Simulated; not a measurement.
# CaSi2 (R-3m): settings compared, part 2 of 2

Earlier steps stand in the parts before.

## Step 5: Single point, PBE

input.yaml reads:

```yaml
crystal:
  lattice:
    - [1.9191307342, 1.108010646, 5.2785132902]
    - [-1.9191307342, 1.108010646, 5.2785132902]
    - [0.0, -2.216021292, 5.2785132902]
  atoms:
    - { symbol: Ca, position: [0.0, 0.0, 0.0] }
    - { symbol: Si, position: [0.19683955, 0.19683955, 0.19683955] }
    - { symbol: Si, position: [0.80316045, 0.80316045, 0.80316045] }
hamiltonian:
  xc: pbe
  pseudopotentials: { kind: paw }
kpoints:
  mp_grid: { grid: [8, 8, 8] }
scf:
  occupations: { method: gaussian, width: 0.03 }
output:
  forces: true
  stress: true
  eigenvalues: true
```

Potentials or basis: built-in PAW.

Run with:

```bash
$ dft run input.yaml --threads 2 --pin off --max-ram 5632MiB --backend cpu --events-out ev --progress --plain --runs-dir out
```

The log of the run:

```text
Warning: RAYON_NUM_THREADS=2 ignored (pool sized by the plan → 2); use --threads N
basis.fft_grid_basis auto: the FFT boxes are laid along the combinations [[1, 0, -1], [0, 1, -1], [0, 0, 1]] of the cell's own vectors, 3.838, 3.838 and 5.725 Å long. The dense box has 27×27×40 points. Along the cell's own vectors, as sized, it would have 40×40×40, 2.19 times as many. Of the 12 symmetry operations that the crystal satisfies within crystal.symmetry.tolerance (time reversal apart; of a slab, those that keep its plane) the dense box along the cell's own vectors carries 12, and the one as laid loses 8 of those. basis.fft_grid_basis: typed keeps the cell's own vectors: state it where this run's energies or levels are differenced outside the engine with another run's, or held beside a run that keeps those vectors.
Engine: dft, x86_64-unknown-linux-gnu
Pseudopotentials: kind: paw
Pseudopotential: Ca, paw, valence charge 10, recommended cutoff 420 eV (normal), Ca.paw
Pseudopotential: Si, paw, valence charge 4, recommended cutoff 420 eV (normal), Si.paw
Functional definition: PBE
  parameter kappa = 0.804
  parameter beta = 0.06672455060314922
  exchange = pbe_x(kappa = kappa, mu = beta*pi^2/3)
  correlation = pbe_c(beta = beta)
Crystal: 3 atoms, lattice volume = 67.346 Å³
Basis set: ecut = 420 eV, 1325 PW (Γ), FFT grids on a1−a3, a2−a3, a3, exchange–correlation on 54×54×80 points (8 copies of the dense FFT grid, shifted against one another)
Bands: 13, of which v1, the nominal top of the filled ones, is band 9 counted from 1 (8 counted from 0)
Symmetry: 12 space group operations
Space group: R-3m (ITA 166), of the structure as read, at distance tolerance 4.1e-5 Å
k-points: 65 of 512
Non-local potential: Ca, projectors of the file, l = 0: 3, l = 1: 2, l = 2: 2
Non-local potential: Si, projectors of the file, l = 0: 2, l = 1: 2, l = 2: 2
PAW form: soft (Blöchl's): semilocal exchange-correlation on the pseudo side does not see the compensation charge
PAW one-centre angular grid: Ca, 110 points (default); XC on 64 Gauss nodes
PAW one-centre angular grid: Si, 110 points (default); XC on 64 Gauss nodes
[... 12 lines left out ...]
SCF converged after 6 iterations
Free energy (F): -3089.628226 eV
Harris-Foulkes:  -3089.628226 eV  (|F-HF|=5.78e-9)
Internal energy: -3089.627774 eV  (E = F + TS)
E sigma→0 (E₀):  -3089.628000 eV
Entropy (-TS):   -0.000451 eV (-0.150 meV/atom)
Fermi energy:    7.372610 eV
--- Per-component energies (eV) ---
  E_band       = -127.755610
  E_kinetic    = 358.846387
  E_local      = -839.739942  (includes V_loc(G=0)·N_el)
  E_nonlocal   = 115.291838
  E_hartree    = 286.167722
  E_xc         = -247.991245
  E_vxc        = -265.202766  (∫ρ·V_xc dr)
  E_paw        = -1883.705715  (= ΣΔE_a)
  E_vpaw       = -69.284265  (= ΣTr[D̂ρ^β])
  E_aug_tail   = 0.000007  (compensation charges beyond the density's cutoff)
  E_ewald      = -878.496827
  E_smearing   = -0.000451  (= −TS)
  E_closure    = -0.000000  (closes the sum)
  Σ components = -3089.628226   (vs F -3089.628226, Δ=0.00e0)
--- Forces (eV/Å), atoms counted from 1 ---
  atom   1  Ca     0.00000000     0.00000000     0.00000000
  atom   2  Si     0.00000000     0.00000000     0.12385546
  atom   3  Si    -0.00000000    -0.00000000    -0.12385546
  max |Σ_I F_I| component: 1.85e-17 eV/Å
--- Stress (GPa, compression-positive) ---
        0.374645      -0.000000      -0.000000
       -0.000000       0.374645       0.000000
       -0.000000       0.000000       0.342247
  P = ⅓ Tr σ = 0.3638 GPa (3.638 kbar)
--- Band table (eV; the first three rows and the last of 65) ---
  k-point 0: bands = ["-33.7031", "-14.7448", "-14.6916", "-14.6916", "-3.8722", "3.0751", "4.9798", "6.3431", "6.3431", "9.2628", "10.2842", "10.2842", "10.2869"]
  k-point 1: bands = ["-33.7012", "-14.7412", "-14.7132", "-14.6965", "-3.6776", "3.0355", "5.2088", "5.2928", "6.0367", "9.4996", "9.8763", "10.0947", "10.7326"]
  k-point 2: bands = ["-33.6967", "-14.7650", "-14.7325", "-14.7085", "-3.1112", "2.4953", "4.1797", "5.4741", "5.8034", "8.4992", "9.1250", "10.4202", "10.4975"]
  k-point 64: bands = ["-33.7030", "-14.7572", "-14.6918", "-14.6918", "-3.5817", "1.4976", "6.6633", "6.6633", "7.7717", "8.7912", "9.0708", "9.0708", "9.9982"]
```

Run time: 0.87 s. Hardware: 2 threads of Intel Xeon 6975P-C (Granite Rapids), shared host; peak memory 0.39 GiB.

Results:

```yaml
Free_energy: -3089.6282 eV
Pressure: 0.4 GPa
Largest_force: 0.124 eV/Å
Band_gap_on_the_k_mesh: none (metal or under the smearing width)
```

Forces on the atoms (eV/Å):
```
Ca   0.000  0.000  0.000
Si   0.000  0.000  0.124
Si   0.000  0.000 -0.124
```

Levels at points of the mesh, in eV from the Fermi level:
```
              k point  band 7  band 8  band 9  band 10  band 11  band 12
   (0.00, 0.00, 0.00)   -2.39   -1.03   -1.03     1.89     2.91     2.91
  (0.00, 0.00, -0.50)   -2.48   -2.45   -1.78    -0.02     0.75     3.52
 (0.00, -0.50, -0.50)   -3.39   -2.28   -1.84     0.00     2.22     3.08
(-0.50, -0.50, -0.50)   -0.71   -0.71    0.40     1.42     1.70     1.70
```

## Step 6: Overview

| task | level | cell | smearing | gap on the mesh (eV) | pressure (GPa) | relaxed volume (Å³/atom) | largest force (eV/Å) |
| --- | --- | --- | --- | --- | --- | --- | --- |
| relaxation of cell and atoms | BLYP+D3(BJ) | relaxed | fermi-dirac 0.05 eV | - | 0.0 | 21.37 | - |
| relaxation of cell and atoms | BLYP+D4 | relaxed | fermi-dirac 0.05 eV | - | 0.0 | 22.13 | 0.01 |
| single point | PBE | as given | gaussian 0.029 eV | none | 0.4 | - | 0.12 |
| single point | PBE | as given | gaussian 0.03 eV | none | 0.4 | - | 0.12 |

Alike in all rows: potentials or basis built-in PAW; no spin polarisation; k mesh 8 × 8 × 8; cutoff (eV) 420.

Caveats: the plane-wave basis is chosen anew once the cell has moved, so the energies of steps on either side of that aren't comparable (some runs); the PAW data sets come from PBE, with cores solved anew for the run's functional, which leaves a small shift of forces and pressure (some runs).

Absolute energies hang on the potentials; compare differences alone.
